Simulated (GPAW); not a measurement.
The system is Ti.

```
Ti
1.0
     2.95000    0.00000    0.00000
    -1.47500    2.55477    0.00000
     0.00000    0.00000    4.68000
Ti
2
Direct
  0.66667 0.33333 0.75000
  0.33333 0.66667 0.25000
```

```yaml
Program: GPAW 26.7.0
Task: relaxation of cell and atoms
Functional: PBE
Dispersion: D3(BJ)
Potentials_or_basis: GPAW PAW data sets (gpaw-data 1.2.1)
Cutoff: 600 eV
Basis: pw
k_mesh: 7 × 7 × 4
Occupations: fermi-dirac, width 0.05 eV
Spin: no spin polarisation
```

At the start: pressure -7.6 GPa; volume 17.64 Å³/atom.

Where does the relaxation end?

Over 6 steps the energy falls by 23.0 meV/atom and the volume is 16.47 Å³/atom (-6.6 %); space group P6_3/mmc (No. 194, to 0.05 Å).

Step by step:
| step | energy change (eV) | largest force (eV/Å) | pressure (GPa) | volume (Å³) |
| --- | --- | --- | --- | --- |
| 1 | 0.0000 | 0.0000 | -7.60 | 35.27 |
| 2 | -0.0224 | 0.0001 | -5.82 | 34.64 |
| 3 | -0.0444 | 0.0007 | 0.38 | 32.81 |
| 4 | -0.0452 | 0.0002 | 0.00 | 32.91 |
| 5 | -0.0453 | 0.0003 | -0.04 | 32.92 |
| 6 | -0.0459 | 0.0003 | -0.10 | 32.93 |

Final structure:
```cif
data_structure
_symmetry_space_group_name_H-M 'P 1'
_symmetry_Int_Tables_number 1
_cell_length_a 2.8762
_cell_length_b 2.8762
_cell_length_c 4.5970
_cell_angle_alpha 90.000
_cell_angle_beta 90.000
_cell_angle_gamma 120.000
_cell_volume 32.93
loop_
_atom_site_label
_atom_site_type_symbol
_atom_site_fract_x
_atom_site_fract_y
_atom_site_fract_z
_atom_site_occupancy
Ti1 Ti 0.66667 0.33333 0.75000 1
Ti2 Ti 0.33333 0.66667 0.25000 1
```

Caveat: the real-space grid changes only in steps as the cell moves; pairwise dispersion overbinds metals, which lowers pressure and volume.

The PBE+D3(BJ) cell relaxation behind this (2 atoms in its input) took 50 s of wall time on one thread of Intel Xeon Platinum 8488C (Sapphire Rapids). The host was shared with other jobs.
